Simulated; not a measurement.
A first try at an equation of state with a fit of TlBr, space group Cmcm, using the program through its Python package.

Script `tlbr_eos.py`:
```python
'''Equation of state of TlBr.'''

import dft as az
import numpy as np
from pymatgen.analysis.eos import EOS

VECTORS = np.array([
    [2.209754, -6.222271, 0.0],
    [2.209754, 6.222271, 0.0],
    [0.0, 0.0, 4.971758],
])
SITES = [
    ('Tl', [0.388934, 0.611066, 0.75]),
    ('Tl', [0.611066, 0.388934, 0.25]),
    ('Br', [0.863257, 0.136743, 0.25]),
    ('Br', [0.136743, 0.863257, 0.75]),
]


def on_lattice(cell):
    crystal = az.Crystal(lattice=az.Lattice.of(cell))
    for symbol, position in SITES:
        crystal = crystal.atom(symbol, position)
    return crystal

# uniform scaling of the cell
volumes, energies = [], []
for scale in np.linspace(0.88, 1.12, 7):
    cell = VECTORS * scale ** (1 / 3)
    calculation = (
        on_lattice(cell).calculation()
        .occupations(az.OccupationsMethod.FIXED)
        .basis(450)
        .functional('PBEsol')
        .mixing('anderson', beta=1.9, ndim=2)
        .scf(max_iterations=60)
        .kpoints(6, 6, 4)
    )
    report = calculation.run(threads=1).report
    volumes.append(abs(np.linalg.det(cell)) / len(SITES))
    energies.append(report['free_energy_ev'] / len(SITES))
    print(f'V = {volumes[-1]:8.4f} A^3/atom  F = {energies[-1]:.5f} eV/atom')

for form in ['pourier_tarantola']:
    fit = EOS(eos_name=form).fit(volumes, energies)
    print(f'{form:18s} V0 {fit.v0:8.4f} A^3/atom  B0 {fit.b0_GPa:7.1f} GPa  B1 {fit.b1:5.2f}')
```

`python tlbr_eos.py` gives:
```text
Traceback (most recent call last):
  File "tlbr_eos.py", line 39, in <module>
    report = calculation.run(threads=1).report
             ~~~~~~~~~~~~~~~^^^^^^^^^^^
  ...
dft.RefusalError: invalid value for `scf.mixing.beta`: must be finite and in (0, 1]; got 1.9
```
(Library frames cut from the traceback.)

Find the fault and give the corrected script.

The fault: the mixing step is too large. The correction:

```diff
--- before
+++ after
@@ -34,3 +34,2 @@
         .functional('PBEsol')
-        .mixing('anderson', beta=1.9, ndim=2)
         .scf(max_iterations=60)
```

The mended script runs so:

```console
$ python tlbr_eos.py
V =  30.0785 A^3/atom  F = -7016.84225 eV/atom
V =  31.4457 A^3/atom  F = -7016.85286 eV/atom
V =  32.8129 A^3/atom  F = -7016.85342 eV/atom
V =  34.1801 A^3/atom  F = -7016.84624 eV/atom
V =  35.5473 A^3/atom  F = -7016.83309 eV/atom
V =  36.9145 A^3/atom  F = -7016.81537 eV/atom
V =  38.2817 A^3/atom  F = -7016.79419 eV/atom
pourier_tarantola  V0  32.2120 A^3/atom  B0    23.9 GPa  B1  4.78
```

Total energies depend on the potentials; only differences at equal settings carry meaning. Shape and fractional positions are held along the curve, so the bulk modulus is an upper value where they are free to relax, by a factor of two or more in layered or hydrogen-bonded cells. Spin-orbit coupling, which matters for elements this heavy, is left out. The structure comes from a database of computed cells and needn't be a stable or known phase. Timing: 63 s on 1 thread of Arm Neoverse N1 (shared host), peak memory 0.58 GiB.
